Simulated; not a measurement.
## Choice of functional: Rh

```xyz
1
Lattice="0.0000 1.9016 1.9016 1.9016 0.0000 1.9016 1.9016 1.9016 0.0000" Properties=species:S:1:pos:R:3 pbc="T T T"
Rh    0.0000    0.0000    0.0000
```

The cell comes from COD entry 9008482, which wasn't checked; take it as a given geometry.

One fixed cell is solved with several functionals by all-electron LAPW, scalar-relativistically. A positive pressure means that the functional wants a larger cell.

Numerical set-up: a Γ-centred 16×16×16 k mesh, Fermi–Dirac smearing of 0.08 eV, basis error target 1 meV/atom, no spin polarisation.

```csv
setting,P (GPa),"lowest level at Γ above −25 eV, from the valence-band top or, without a gap, the Fermi level (eV)"
PBE,5.98,-7.95
LDA,-10.97,-8.05
PBEsol,-4.89,-8.05
r²SCAN,-0.36,-8.13
```

Cost: 4 timed runs behind this took 13 to 16 s of wall time each, on one thread (processor not recorded). The program was a development build.
